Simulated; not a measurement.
# Fe2O3 (Hematite) (R-3c): further runs

Runs on Fe2O3 (Hematite). Level: PBE. Tasks: single point.

Everything below comes from runs of the program. Logs are shortened: lines on timing, memory, paths and dates and some standing lists are left out, and cuts for length are marked.

## (1) The structure

The structure is trigonal, space group R-3c (No. 167). The conventional cell has a = 5.038 Å, b = 5.038 Å, c = 13.772 Å, α = 90.00°, β = 90.00°, γ = 120.00°. Fe (site symmetry 3) is surrounded by 6 O at 1.95 to 2.12 Å. O (site symmetry 2) has 4 Fe at 1.95 to 2.12 Å as nearest neighbours.

## (2) Single point, PBE

Contents of input.yaml:

```yaml
crystal:
  lattice:
    - [2.519, 1.4543453281, 4.5906666667]
    - [-2.519, 1.4543453281, 4.5906666667]
    - [0.0, -2.9086906562, 4.5906666667]
  atoms:
    - { symbol: Fe, position: [0.3553, 0.3553, 0.3553] }
    - { symbol: Fe, position: [0.1447, 0.1447, 0.1447] }
    - { symbol: Fe, position: [0.6447, 0.6447, 0.6447] }
    - { symbol: Fe, position: [0.8553, 0.8553, 0.8553] }
    - { symbol: O, position: [0.5559, 0.25, 0.9441] }
    - { symbol: O, position: [0.25, 0.9441, 0.5559] }
    - { symbol: O, position: [0.9441, 0.5559, 0.25] }
    - { symbol: O, position: [0.4441, 0.75, 0.0559] }
    - { symbol: O, position: [0.75, 0.0559, 0.4441] }
    - { symbol: O, position: [0.0559, 0.4441, 0.75] }
hamiltonian:
  xc: pbe
  pseudopotentials: { kind: paw }
kpoints:
  mp_grid: { grid: [7, 7, 7] }
scf:
  occupations: { method: fermi_dirac, width: 0.05 }
output:
  forces: true
  stress: true
  eigenvalues: true
```

Potentials or basis: built-in PAW.

Command:

```sh
dft run input.yaml --threads 4 --pin off --max-ram 11264MiB --backend cpu --events-out ev --progress --plain --runs-dir out
```

The program printed:

```text
Warning: RAYON_NUM_THREADS=4 ignored (pool sized by the plan → 4); use --threads N
Engine: dft, x86_64-unknown-linux-gnu
Pseudopotentials: kind: paw
Pseudopotential: Fe, paw, valence charge 16, recommended cutoff 420 eV (normal), Fe.paw
Pseudopotential: O, paw, valence charge 6, recommended cutoff 420 eV (normal), O.paw
Functional definition: PBE
  parameter kappa = 0.804
  parameter beta = 0.06672455060314922
  exchange = pbe_x(kappa = kappa, mu = beta*pi^2/3)
  correlation = pbe_c(beta = beta)
Crystal: 10 atoms, lattice volume = 100.907 Å³
Basis set: ecut = 420 eV, 1947 PW (Γ), exchange–correlation on 80×80×80 points (8 copies of the dense FFT grid, shifted against one another)
Bands: 60, of which v1, the nominal top of the filled ones, is band 50 counted from 1 (49 counted from 0)
Symmetry: 12 space group operations
Space group: R-3c (ITA 167), of the structure as read, at distance tolerance 4.7e-5 Å
k-points: 44 of 343
Non-local potential: Fe, projectors of the file, l = 0: 3, l = 1: 2, l = 2: 3, l = 3: 1
Non-local potential: O, projectors of the file, l = 0: 2, l = 1: 2, l = 2: 1
PAW form: soft (Blöchl's): semilocal exchange-correlation on the pseudo side does not see the compensation charge
PAW one-centre angular grid: Fe, 590 points (default); XC on 64 Gauss nodes
PAW one-centre angular grid: O, 110 points (default); XC on 64 Gauss nodes
Initial density: superposition of atomic densities (neutral atoms: chi_scale 0, normalization atom), corrected by the library's trained network
Initial wavefunctions: pseudopotential atomic-orbital guess
Functional: x = pbe(κ = 0.804, μ = 0.2195149727645171), c = pbe(β = 0.06672455060314922)
SCF iter   1: F=—  HF=-21321.476699 eV  |F-HF|=—  |Δ(HF+E_count)|=         —  Δρ=8.70e-3  dr2=1.61e-2  ethr=1.77e-3  ⟨swp⟩=6.8  Hψ=8779  notcnv=0
preconditioner: auto → LDOS  [metal: Δε(μ)=0.002 eV  Ē_g=7.136 eV  σ=0.050 eV  W_gap=0.01  n_scr=32 (ndim 8)  ℏωp=30.5 eV  f_vac=0.031  D(μ)=17.32/eV (n_scr^D=296)  β→1.0]
SCF iter   2: F=—  HF=-21321.497836 eV  |F-HF|=—  |Δ(HF+E_count)|=   2.11e-2  Δρ=1.70e-2  dr2=7.34e-2  ethr=1.61e-5  ⟨swp⟩=2.0  Hψ=5661  notcnv=0  defer=15
SCF iter   3: F=—  HF=-21321.475364 eV  |F-HF|=—  |Δ(HF+E_count)|=   2.25e-2  Δρ=1.34e-3  dr2=4.98e-4  ethr=1.61e-5  ⟨swp⟩=2.1  Hψ=4940  notcnv=0  defer=15
SCF iter   4: F=—  HF=-21321.475254 eV  |F-HF|=—  |Δ(HF+E_count)|=   1.10e-4  Δρ=3.58e-4  dr2=9.74e-5  ethr=4.98e-7  ⟨swp⟩=3.0  Hψ=5162  notcnv=0  defer=15
SCF iter   5: F=—  HF=-21321.475234 eV  |F-HF|=—  |Δ(HF+E_count)|=   1.96e-5  Δρ=1.34e-4  dr2=1.66e-5  ethr=9.74e-8  ⟨swp⟩=2.0  Hψ=3131  notcnv=0  defer=15
SCF iter   6: F=—  HF=-21321.475233 eV  |F-HF|=—  |Δ(HF+E_count)|=   8.34e-7  Δρ=6.15e-5  dr2=2.82e-6  ethr=1.66e-8  ⟨swp⟩=1.2  Hψ=2633  notcnv=0  defer=15
SCF iter   7: F=-21321.475233 eV  HF=-21321.475233 eV  |F-HF|=1.78e-9  |Δ(HF+E_count)|=   4.98e-7  Δρ=7.79e-6  dr2=3.17e-8  ethr=1.00e-10  ⟨swp⟩=4.3  Hψ=11269  notcnv=0
SCF 1 converged in 7 iterations: F = -21321.475233 eV  dr2 = 3.17e-8
SCF converged after 7 iterations
Free energy (F): -21321.475233 eV
Harris-Foulkes:  -21321.475233 eV  (|F-HF|=1.78e-9)
Internal energy: -21321.330853 eV  (E = F + TS)
E sigma→0 (E₀):  -21321.403043 eV
Entropy (-TS):   -0.144379 eV (-14.438 meV/atom)
Fermi energy:    10.958343 eV
--- Per-component energies (eV) ---
  E_band       = -1281.279982
  E_kinetic    = 2410.690961
  E_local      = -12157.648443  (includes V_loc(G=0)·N_el)
  E_nonlocal   = 1166.257338
  E_hartree    = 4921.107139
  E_xc         = -900.165140
  E_vxc        = -1153.470285  (∫ρ·V_xc dr)
  E_paw        = -6401.343200  (= ΣΔE_a)
  E_vpaw       = -1389.333762  (= ΣTr[D̂ρ^β])
  E_aug_tail   = 0.018132  (compensation charges beyond the density's cutoff)
  E_ewald      = -10360.247639
  E_smearing   = -0.144379  (= −TS)
  E_closure    = -0.000000  (closes the sum)
  Σ components = -21321.475233   (vs F -21321.475233, Δ=0.00e0)
--- Forces (eV/Å), atoms counted from 1 ---
  atom   1  Fe    -0.00000000    -0.00000000    -0.57798028
  atom   2  Fe    -0.00000000     0.00000000     0.57798028
  atom   3  Fe     0.00000000     0.00000000     0.57798028
  atom   4  Fe     0.00000000    -0.00000000    -0.57798028
  atom   5  O      0.12918319     0.22375185    -0.00000000
  atom   6  O      0.12918319    -0.22375185     0.00000000
  atom   7  O     -0.25836638     0.00000000    -0.00000000
  atom   8  O     -0.12918319    -0.22375185     0.00000000
  atom   9  O     -0.12918319     0.22375185    -0.00000000
  atom  10  O      0.25836638     0.00000000    -0.00000000
  max |Σ_I F_I| component: 5.55e-17 eV/Å
--- Stress (GPa, compression-positive) ---
      -29.153365       0.000000       0.000000
        0.000000     -29.153365       0.000000
        0.000000       0.000000     -22.899667
  P = ⅓ Tr σ = -27.0688 GPa (-270.688 kbar)
--- Band table (eV; the first three rows and the last of 44) ---
  k-point 0: bands = ["-76.2048", "-76.2018", "-76.2002", "-76.1978", "-42.3032", "-42.2947", "-42.2705", "-42.2705", "-42.2687", "-42.2680", "-42.2675", "-42.2675", "-42.2442", "-42.2442", "-42.2384", "-42.2384", "-8.8724", "-7.4174", "-7.3226", "-7.3226", "-7.3065", "-7.3065", "3.8762", "4.8606", "4.8988", "4.8988", "5.0485", "5.0485", "5.7783", "6.0126", "6.0126", "6.3222", "6.3222", "6.6104", "7.1285", "7.4633", "7.4633", "8.2399", "8.2497", "8.2497", "10.0601", "10.0909", "10.0909", "10.3773", "10.3773", "10.3894", "10.3894", "10.4610", "11.0443", "11.2244", "11.2244", "11.2434", "11.8141", "11.8141", "11.9712", "11.9712", "12.8636", "12.8636", "13.3223", "13.3223"]
  k-point 1: bands = ["-76.2046", "-76.2017", "-76.2003", "-76.1980", "-42.3029", "-42.2950", "-42.2706", "-42.2702", "-42.2692", "-42.2690", "-42.2673", "-42.2660", "-42.2435", "-42.2434", "-42.2406", "-42.2383", "-8.7983", "-7.4543", "-7.3570", "-7.3432", "-7.3179", "-7.2992", "3.9510", "4.6311", "4.8167", "5.0200", "5.0499", "5.1369", "5.7927", "6.0438", "6.0832", "6.2075", "6.3581", "6.9330", "6.9947", "7.4982", "7.5434", "7.9761", "8.2034", "8.2115", "10.0027", "10.0403", "10.1745", "10.3350", "10.3911", "10.4173", "10.5041", "10.5066", "10.9662", "11.1459", "11.1631", "11.1856", "11.8215", "11.8781", "12.0285", "12.1099", "12.8282", "12.8430", "13.2189", "13.2218"]
  k-point 2: bands = ["-76.2039", "-76.2015", "-76.2006", "-76.1986", "-42.3017", "-42.2958", "-42.2718", "-42.2709", "-42.2703", "-42.2699", "-42.2655", "-42.2612", "-42.2461", "-42.2429", "-42.2416", "-42.2382", "-8.5893", "-7.6419", "-7.3721", "-7.3708", "-7.3429", "-7.3028", "4.0888", "4.5964", "4.6068", "4.9612", "5.1635", "5.2438", "5.8424", "6.0751", "6.0915", "6.3412", "6.4766", "6.8269", "7.1262", "7.4348", "7.5314", "7.7425", "8.0628", "8.1835", "9.9253", "9.9358", "10.3419", "10.3575", "10.4889", "10.5080", "10.6168", "10.6357", "10.8129", "10.9704", "11.0296", "11.0376", "11.9567", "12.0177", "12.1285", "12.3703", "12.7053", "12.7409", "12.9380", "13.0290"]
  k-point 43: bands = ["-76.2033", "-76.2031", "-76.1992", "-76.1990", "-42.2963", "-42.2956", "-42.2728", "-42.2727", "-42.2723", "-42.2701", "-42.2670", "-42.2650", "-42.2433", "-42.2424", "-42.2400", "-42.2384", "-8.2146", "-8.1158", "-7.4007", "-7.3595", "-7.3103", "-7.2823", "4.6843", "4.7503", "5.0333", "5.1527", "5.4579", "5.5594", "5.5670", "5.7107", "5.9173", "5.9826", "6.1670", "6.2719", "7.3126", "7.4130", "7.5287", "7.6549", "7.8137", "7.9907", "10.2253", "10.2451", "10.2935", "10.3182", "10.4521", "10.4573", "10.6000", "10.6637", "10.7717", "10.8513", "10.9560", "11.0487", "11.8709", "11.9622", "12.1728", "12.2886", "12.5929", "12.7468", "12.9657", "13.0235"]
```

Run time: 3.9 s. Hardware: 4 threads of Intel Xeon Platinum 8259CL at 2.50GHz (Skylake/Cascade Lake), shared host; peak memory 0.64 GiB.

What came out:

| Quantity | Value |
| --- | --- |
| Free energy | -21321.4752 eV |
| Pressure | -27.1 GPa |
| Largest force | 0.578 eV/Å |
| Band gap on the k mesh | none (metal or under the smearing width) |

Forces in eV/Å, atoms in the order of the input:
```
Fe   0.000  0.000 -0.578
Fe   0.000  0.000  0.578
Fe   0.000  0.000  0.578
Fe   0.000  0.000 -0.578
O    0.129  0.224  0.000
O    0.129 -0.224  0.000
O   -0.258  0.000  0.000
O   -0.129 -0.224  0.000
O   -0.129  0.224  0.000
O    0.258  0.000  0.000
```

Levels at points of the mesh, in eV from the Fermi level:
```tsv
k point	band 46	band 47	band 48	band 49	band 50	band 51	band 52	band 53	band 54	band 55
(0.00, 0.00, 0.00)	-0.57	-0.57	-0.50	0.09	0.27	0.27	0.29	0.86	0.86	1.01
```

Caveat: the pressure holds a Pulay correction of +0.8 GPa for the finite cutoff; the run has no spin polarisation; semilocal functionals often make such compounds metallic where correlation or magnetic order opens a gap, which also shifts bond lengths.

## (3) Single point, PBE, collinear spin, ferromagnetic start

input.yaml, as its differences from that of step 2:

```diff
@@ -6,6 +6,6 @@
   atoms:
-    - { symbol: Fe, position: [0.3553, 0.3553, 0.3553] }
-    - { symbol: Fe, position: [0.1447, 0.1447, 0.1447] }
-    - { symbol: Fe, position: [0.6447, 0.6447, 0.6447] }
-    - { symbol: Fe, position: [0.8553, 0.8553, 0.8553] }
+    - { symbol: Fe, position: [0.3553, 0.3553, 0.3553], spin: 3.0 }
+    - { symbol: Fe, position: [0.1447, 0.1447, 0.1447], spin: 3.0 }
+    - { symbol: Fe, position: [0.6447, 0.6447, 0.6447], spin: 3.0 }
+    - { symbol: Fe, position: [0.8553, 0.8553, 0.8553], spin: 3.0 }
     - { symbol: O, position: [0.5559, 0.25, 0.9441] }
@@ -19,2 +19,4 @@
   pseudopotentials: { kind: paw }
+magnetization:
+  spin_polarized: true
 kpoints:
```

Potentials or basis: built-in PAW.

Command:

```sh
dft run input.yaml --threads 4 --pin off --max-ram 11264MiB --backend cpu --events-out ev --progress --plain --runs-dir out
```

Wall time 49 s (4 threads of Intel Xeon Platinum 8259CL at 2.50GHz (Skylake/Cascade Lake), shared host); peak memory 2.1 GiB.

The run converged. Its results:

- Free energy: -21322.5783 eV
- Pressure: -4.0 GPa
- Largest force: 0.873 eV/Å
- Band gap on the k mesh: none (metal or under the smearing width)
- Net moment: 14.09 μB per cell
- Absolute moment: 14.10 μB per cell
- Site moments: Fe +2.93; O +0.17 μB

Forces on the atoms (eV/Å):
```
Fe   0.000  0.000 -0.873
Fe   0.000  0.000  0.873
Fe   0.000  0.000  0.873
Fe   0.000  0.000 -0.873
O    0.063  0.109  0.000
O    0.063 -0.109  0.000
O   -0.126  0.000  0.000
O   -0.063 -0.109  0.000
O   -0.063  0.109  0.000
O    0.126  0.000  0.000
```

Stress tensor (GPa, compression positive):
```
-3.91  0.00  0.00
 0.00 -3.91  0.00
 0.00  0.00 -4.24
```

Levels at points of the mesh, in eV from the Fermi level:
Spin up:
| k point | band 53 | band 54 | band 55 | band 56 | band 57 | band 58 | band 59 | band 60 | band 61 | band 62 |
| --- | --- | --- | --- | --- | --- | --- | --- | --- | --- | --- |
| (0.00, 0.00, 0.00) | -1.12 | -1.12 | -0.70 | -0.70 | 0.18 | 0.18 | 0.74 | 0.74 | 3.74 | 7.73 |
Spin down:
| k point | band 40 | band 41 | band 42 | band 43 | band 44 | band 45 | band 46 | band 47 |
| --- | --- | --- | --- | --- | --- | --- | --- | --- |
| (0.00, 0.00, 0.00) | -2.51 | -0.24 | -0.24 | -0.19 | 0.07 | 0.07 | 0.10 | 0.10 |

Caveat: the magnetic or orbital state may not be the lowest; the pressure holds a Pulay correction of +0.7 GPa for the finite cutoff; semilocal functionals often make such compounds metallic where correlation or magnetic order opens a gap, which also shifts bond lengths; only a ferromagnetic start was run, and an antiferromagnetic order may lie lower in energy. With open d or f shells a metallic result of PBE can be an artefact of self-interaction; +U or a hybrid may open a gap.

## (4) Single point, PBE, collinear spin, antiferromagnetic start

input.yaml, as its differences from that of step 3:

```diff
@@ -7,5 +7,5 @@
     - { symbol: Fe, position: [0.3553, 0.3553, 0.3553], spin: 3.0 }
-    - { symbol: Fe, position: [0.1447, 0.1447, 0.1447], spin: 3.0 }
+    - { symbol: Fe, position: [0.1447, 0.1447, 0.1447], spin: -3.0 }
     - { symbol: Fe, position: [0.6447, 0.6447, 0.6447], spin: 3.0 }
-    - { symbol: Fe, position: [0.8553, 0.8553, 0.8553], spin: 3.0 }
+    - { symbol: Fe, position: [0.8553, 0.8553, 0.8553], spin: -3.0 }
     - { symbol: O, position: [0.5559, 0.25, 0.9441] }
```

Command:

```sh
dft run input.yaml --threads 4 --pin off --max-ram 11264MiB --backend cpu --events-out ev --progress --plain --runs-dir out
```

It took 19 s on 4 threads of Intel Xeon Platinum 8259CL at 2.50GHz (Skylake/Cascade Lake), shared host; peak memory 0.97 GiB.

Results (log left out):

```yaml
Free_energy: -21324.4998 eV
Pressure: -1.3 GPa
Largest_force: 0.235 eV/Å
Band_gap_on_the_k_mesh: 0.57 eV, indirect (least direct gap 0.59 eV)
Net_moment: 0.00 μB per cell
Absolute_moment: 15.06 μB per cell
Site_moments: Fe +3.35, -3.35; O +0.00 μB
```

Forces in eV/Å, atoms in the order of the input:
```
Fe   0.000  0.000  0.194
Fe   0.000  0.000 -0.194
Fe   0.000  0.000 -0.194
Fe   0.000  0.000  0.194
O    0.117  0.203  0.000
O    0.117 -0.203  0.000
O   -0.235  0.000  0.000
O   -0.117 -0.203  0.000
O   -0.117  0.203  0.000
O    0.235  0.000  0.000
```

Stress tensor (GPa, compression positive):
```
-2.22  0.00  0.00
 0.00 -2.22  0.00
 0.00  0.00  0.45
```

Levels at points of the mesh, in eV from the valence-band top:
Spin up:
| k point | band 46 | band 47 | band 48 | band 49 | band 50 | band 51 | band 52 | band 53 | band 54 | band 55 |
| --- | --- | --- | --- | --- | --- | --- | --- | --- | --- | --- |
| (0.00, 0.00, 0.00) | -1.60 | -0.73 | -0.73 | -0.43 | -0.43 | 0.77 | 1.10 | 1.13 | 1.13 | 1.15 |
Spin down:
```csv
k point,band 47,band 48,band 49,band 50,band 51,band 52,band 53,band 54
"(0.00, 0.00, 0.00)",-0.73,-0.73,-0.43,-0.43,0.77,1.10,1.13,1.13
```

Caveat: odd divisions of the mesh miss points on the zone boundary, where band edges often lie, so the gap on the mesh can be too wide; the pressure holds a Pulay correction of +0.7 GPa for the finite cutoff.
